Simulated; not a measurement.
# TiZn (Pm-3m): notebook, part 2 of 2

Earlier steps stand in the parts before.

## (3) Relaxation of cell and atoms, LDA, target pressure 10 GPa, at which the enthalpy is minimised

The input, input.yaml:

```yaml
crystal:
  lattice:
    - [3.12374757, 0.0, 0.0]
    - [0.0, 3.12374757, 0.0]
    - [0.0, 0.0, 3.12374757]
  atoms:
    - { symbol: Zn, position: [0.0, 0.0, 0.0] }
    - { symbol: Ti, position: [0.5, 0.5, 0.5] }
kpoints:
  mp_grid: { grid: [9, 9, 9] }
scf:
  occupations: { method: fermi_dirac, width: 0.05 }
hamiltonian:
  xc: lda
  pseudopotentials: { kind: all_electron, lapw: { basis_error: 0.001 } }
output:
  forces: true
  stress: true
relax:
  f_tol: 0.01
  max_steps: 60
  cell: { p_target: 10.0 }
```

Potentials or basis: all-electron LAPW, scalar-relativistic.

Started as:

```bash
$ dft run input.yaml --threads 1 --pin off --max-ram 3072MiB --backend cpu --events-out ev --progress --plain --runs-dir out
```

Standard output:

```text
Warning: RAYON_NUM_THREADS=1 ignored (pool sized by the plan → 1); use --threads N
The last accepted step is kept in <dir> (removed where the run ends without a failure and the disk answers)
LAPW: plane waves up to 8.413 Å⁻¹, error target 1.0e-3 eV per atom; small_component_spin mean_spin; Ti in spheres of 1.300 Å, 12 of its electrons in bands, Dirac shells []; Zn in spheres of 1.324 Å, 20 of its electrons in bands, Dirac shells [] (how accurate: hamiltonian.pseudopotentials.lapw.basis_error, Limitations)
Engine: dft, aarch64-unknown-linux-gnu
Pseudopotentials: kind: all_electron
Pseudopotential: Zn, LAPW, valence charge 20, lapw/all_electron/scalar/gaussian/Zn, Koelling and Harmon's equation, gaussian nucleus
Pseudopotential: Ti, LAPW, valence charge 12, lapw/all_electron/scalar/gaussian/Ti, Koelling and Harmon's equation, gaussian nucleus
Functional definition: SPW92
  exchange = slater_x
  correlation = pw_c
Crystal: 2 atoms, lattice volume = 30.481 Å³
Basis set: ecut = 269.68344310066396 eV, 305 PW (Γ), exchange–correlation at level 2
Bands: 20, of which v1, the nominal top of the filled ones, is band 16 counted from 1 (15 counted from 0)
Symmetry: 48 space group operations
Space group: Pm-3m (ITA 221), of the structure as read, at distance tolerance 3.1e-5 Å
k-points: 35 of 729
Non-local potential: Zn, projectors of the file, none
Non-local potential: Ti, projectors of the file, none
Initial density: superposition of atomic densities (chi_scale 0.1, normalization cell, long waves kept (reshape's long-wave potential 0.00 eV rms))
Initial wavefunctions: plane waves of lowest kinetic energy (no species holds an atomic orbital)
Functional: x = slater, c = lda
iter 1 solved again at ethr=5.01e-4 eV; its pass at ethr=1.00e-1 eV (dr2=1.60e-1 eV) is discarded
SCF iter   1: F=—  HF=-71985.391575 eV  |F-HF|=—  |Δ(HF+E_count)|=         —  Δρ=2.48e-2  dr2=1.61e-1  ethr=5.01e-4  ⟨swp⟩=2.5  Hψ=4611  notcnv=0
preconditioner: auto → none  [insulator: Δε(μ)=0.266 eV  Ē_g=6.391 eV  σ=0.050 eV  W_gap=0.87  n_scr=6 (ndim 8)  ℏωp=26.9 eV  f_vac=0.000  D(μ)=0.31/eV (n_scr^D=0)  ε∞_Penn≈18.7]
SCF iter   2: F=—  HF=-71985.338745 eV  |F-HF|=—  |Δ(HF+E_count)|=   5.28e-2  Δρ=1.28e-2  dr2=9.16e-2  ethr=5.01e-4  ⟨swp⟩=3.0  Hψ=2410  notcnv=0
SCF iter   3: F=—  HF=-71984.865859 eV  |F-HF|=—  |Δ(HF+E_count)|=   4.73e-1  Δρ=5.53e-3  dr2=9.78e-3  ethr=2.86e-4  ⟨swp⟩=3.0  Hψ=2324  notcnv=0
SCF iter   4: F=—  HF=-71984.857274 eV  |F-HF|=—  |Δ(HF+E_count)|=   8.59e-3  Δρ=3.56e-3  dr2=4.13e-3  ethr=3.06e-5  ⟨swp⟩=2.5  Hψ=2147  notcnv=0
iter 5 solved again at ethr=3.10e-7 eV; its pass at ethr=1.29e-5 eV (dr2=9.90e-5 eV) is discarded
SCF iter   5: F=—  HF=-71984.854727 eV  |F-HF|=—  |Δ(HF+E_count)|=   2.55e-3  Δρ=7.03e-4  dr2=9.91e-5  ethr=3.10e-7  ⟨swp⟩=2.0  Hψ=3473  notcnv=0
SCF iter   6: F=—  HF=-71984.854642 eV  |F-HF|=—  |Δ(HF+E_count)|=   8.53e-5  Δρ=3.28e-4  dr2=6.09e-5  ethr=3.10e-7  ⟨swp⟩=3.0  Hψ=2232  notcnv=0
SCF iter   7: F=—  HF=-71984.854555 eV  |F-HF|=—  |Δ(HF+E_count)|=   8.73e-5  Δρ=9.54e-5  dr2=5.14e-6  ethr=1.90e-7  ⟨swp⟩=2.0  Hψ=2047  notcnv=0
[... 45 lines left out ...]
SCF iter   2: F=-71984.844975 eV  HF=-71984.844975 eV  |F-HF|=2.43e-8  |Δ(HF+E_count)|=   1.23e-8  Δρ=1.94e-6  dr2=9.41e-10  ethr=8.45e-12  ⟨swp⟩=3.0  Hψ=2324  notcnv=0
SCF 5 converged in 2 iterations: F = -71984.844975 eV  dr2 = 9.41e-10
relax step   5: F+E_penalty+E_count = -71984.84497485 eV  Δ(F+E_penalty+E_count) = -3.262e-7 eV  max|allowed force component| = 5.259e-31 eV/Å  Δτ_max = 0.0000 Å  P = +9.955 GPa  Ω = 26.997 Å³  stress off target by 4.48e-2 GPa  SCF on the basis re-selected at this cell (its energy is not comparable with the rows above)  (2 SCF iters)
basis re-selected at this cell: Δ(F+E_penalty+E_count) = -3.262e-7 eV, ΔP = -0.001 GPa vs the last step (what re-selecting the basis moved, after the strain that the cell walked since its last selection, with what the two solves' SCF thresholds leave and, on support functions, any second-order correction that the steps lacked; it is no measure of the basis error at this ecutwfc). This SCF's stress stands 4.48e-2 GPa from its target on what of the cell is left free (relax.cell.stress_tol is 5.00e-2 GPa) and its largest allowed force component is 5.26e-31 eV/Å (relax.f_tol is 1.00e-2 eV/Å): within both
SCF converged after 2 iterations
Free energy (F): -71984.844975 eV
Harris-Foulkes:  -71984.844975 eV  (|F-HF|=2.43e-8)
Internal energy: -71984.842465 eV  (E = F + TS)
E sigma→0 (E₀):  -71984.843720 eV
Entropy (-TS):   -0.002510 eV (-1.255 meV/atom)
Fermi energy:    16.603046 eV
--- Per-component energies (eV) ---
  E_band       = -598.368456
  E_kinetic    = 73079.332905
  E_xc         = -2976.358562
  E_electrostatic = -142087.816807  (all electrons and nuclei)
  E_smearing   = -0.002510  (= −TS)
  E_closure    = 0.000000  (closes the sum)
  E_atoms      = -71975.042012  (free atoms, spherical and without spin; not in F)
  Σ components = -71984.844975   (vs F -71984.844975, Δ=0.00e0)
  Basis errors (estimates in eV, not in F): energy 2.7e-4 per atom: plane waves 2.2e-4 (1.2e-4 summed), levels above the bands 1.2e-31, relativity 4.7e-9, radial functions 4.5e-5, core shells 1.7e-6; eigenvalues (radial functions only) 1.2e-6; not estimated: angular momenta, meshes, grids; target (lapw.basis_error) 1.0e-3; muffin-tin radii Ti 1.249 Å, Zn 1.271 Å
--- Forces (eV/Å), atoms counted from 1 ---
  atom   1  Zn     0.00000000     0.00000000     0.00000000
  atom   2  Ti     0.00000000    -0.00000000     0.00000000
  max |Σ_I F_I| component: 1.31e-30 eV/Å
--- Stress (GPa, compression-positive) ---
        9.955193       0.000000      -0.000000
        0.000000       9.955193       0.000000
       -0.000000       0.000000       9.955193
  P = ⅓ Tr σ = 9.9552 GPa (99.552 kbar)
--- Relaxed structure (4 steps of the walk, 4 accepted, 1 SCFs on fresh bases) ---
  F+E_penalty+E_count = -71984.84497485 eV   max|allowed force component| = 5.259e-31 eV/Å   (the final SCF, on the basis selected at the relaxed cell)
  cell:  # Å, volume = 26.9969 Å³
    - [2.9998858366470613, -1.3481509610710651e-33, -1.0271626370065257e-33]
    - [-1.0913603018194337e-33, 2.9998858366470613, -7.7037197775489426e-34]
    - [-7.7037197775489426e-34, -7.7037197775489426e-34, 2.9998858366470613]
  atoms:
    - { symbol: Zn, position: [-9.042655299345957e-34, 3.2882382906712495e-34, 5.1109490050602e-49] }
    - { symbol: Ti, position: [0.5, 0.5, 0.5] }
```

Run time: 25 s. Hardware: 1 thread of Arm Neoverse V1, shared host; peak memory 0.3 GiB.

What came out:

| Property | Result |
| --- | --- |
| Free energy | -71984.8450 eV |
| Relaxed volume | 13.50 Å³/atom |
| Relaxed cell | a = 3.000 Å, b = 3.000 Å, c = 3.000 Å, α = 90.00°, β = 90.00°, γ = 90.00° |
| Space group after relaxing (to 0.05 Å) | Pm-3m (No. 221) |
| Energy change on relaxing (the enthalpy is what falls) | +4.8 meV/atom |
| Ionic steps | 5 |
| Pressure after relaxing | 10.0 GPa |

Step by step:
| step | energy change (eV) | largest force (eV/Å) | volume (Å³) |
| --- | --- | --- | --- |
| 1 | 0.0000 | 0.0000 | 30.48 |
| 2 | 0.0695 | 0.0000 | 26.24 |
| 3 | 0.0008 | 0.0000 | 27.14 |
| 4 | 0.0096 | 0.0000 | 27.00 |
| 5 | 0.0096 | 0.0000 | 27.00 |

Final structure:
```
Zn Ti
1.0
     2.99989    0.00000    0.00000
     0.00000    2.99989    0.00000
     0.00000    0.00000    2.99989
Zn Ti
1 1
Direct
  0.00000 0.00000 0.00000
  0.50000 0.50000 0.50000
```
